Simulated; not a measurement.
**How Co converges under different mixers and occupations**

We look at Co: an experimental structure (space group P6_3/mmc), with 2 atoms per cell. Source: COD entry 9011616; the sample's temperature and pressure aren't taken into account, and it need not be the stable phase.

```yaml
crystal:
  lattice:
    - [2.52700, 0.00000, 0.00000]
    - [-1.26350, 2.18845, 0.00000]
    - [0.00000, 0.00000, 4.11900]
  atoms:
    - { symbol: Co, position: [0.33333, 0.66667, 0.25000] }
    - { symbol: Co, position: [0.66667, 0.33333, 0.75000] }
```

Site labels below count the atoms in this order, from 1.

These are results of an electronic-structure code, DFT, PBE, PAW, plane waves, scalar-relativistic, not measurements.

```
Plane-wave cutoff : 420 eV
k-point mesh      : 11×11×6 (Γ-centred)
Occupations       : Fermi–Dirac smearing, 0.1 eV
Spin              : collinear, starting moments Co1 3.00, Co2 3.00 μB
```

Moments by site are taken inside atomic spheres; the rest lies between them.

The starting density is a sum of atomic densities. β is the mixing step of the charge; the magnetisation has a step of its own, which the program sets unless it is named.

Only one magnetic start was run, with no search, so the state need not be the lowest.

Command:
```sh
dft run input.yaml --threads 2 --pin off --max-ram 5120MiB --backend cpu --events-out ev --progress --plain --runs-dir out
```

Machine: 2 threads of Arm Neoverse V1 (shared host).

Each row changes the named settings. The search for lower states is off throughout, and rows that name a mixer don't switch to direct minimisation unless they say so. “A, then B” is a new run with the settings A changed by B. Counts include iterations that the program adds to test a close or to solve more bands, and some failed runs stop two short of their limit.

```csv
settings,iteration limit,outcome,wall time (s),result against the default run
default SCF settings,default,converged in 9 iterations,2.3,reference
"linear mixing, β 0.3, no preconditioner",80,converged in 37 iterations,6.7,the same free energy
"Broyden, β 0.7, history 4, no preconditioner",80,converged in 13 iterations,2.9,the same free energy
"one k-point (Gamma), no switch to direct minimisation",80,converged in 10 iterations,0.36,"free energy shifted by -3081 meV/atom, pressure 13.4 GPa against -9.4, moments Co1 2.66, Co2 2.66 μB against Co1 1.69, Co2 1.69"
cutoff 180 eV,80,converged in 11 iterations,1.2,"free energy shifted by +40864 meV/atom, so these numbers say nothing of the material, pressure -147.7 GPa against -9.4, moments Co1 1.08, Co2 1.08 μB against Co1 1.69, Co2 1.69"
"Broyden, β 0.4, magnetisation mixing 1.6",80,converged in 14 iterations,3.5,the same free energy
"Fermi–Dirac width 0.001 eV, no switch to direct minimisation",80,converged in 11 iterations,2.8,"free energy shifted by +16.1 meV/atom, zero-width estimate unchanged, pressure -10.4 GPa against -9.4"
"linear mixing, β 0.7, no preconditioner",80,not converged after 80 iterations,37,cycles
"linear mixing, β 0.7, no preconditioner, then mixing history raised to 8",80,converged in 13 iterations,2.9,the same free energy
"linear mixing, β 0.7, no preconditioner, then a switch to direct minimisation allowed after 20 iterations, with a limit of 80",80,converged in 27 iterations,26,the same free energy
"linear mixing, β 0.7, no preconditioner, then β lowered to 0.175",80,converged in 65 iterations,11,the same free energy
"linear mixing, β 0.7, no preconditioner, then Kerker preconditioner added",80,not converged after 80 iterations,26,cycles
0 bands beyond the filled ones,80,input refused,0.05,inconsistent input (scf.n_extra_bands): n_bands = 17 cannot host the net starting moment ∣Σ_I m_I∣ = 6.0000 μB: [...]
"0 bands beyond the filled ones, then 12 bands beyond the filled ones",80,converged in 9 iterations,2.5,the same free energy
```

With the default settings (MSR1 mixing, preconditioner none) the run converges, ferromagnetic, site moments Co1 1.69, Co2 1.69 μB, total 3.22 μB per cell, no gap on the k-mesh. At the default threshold and band count the same state takes 9 iterations at best (“default SCF settings”) and 65 at worst (“linear mixing, β 0.7, no preconditioner, then β lowered to 0.175”). 3 of 14 runs gave no result.
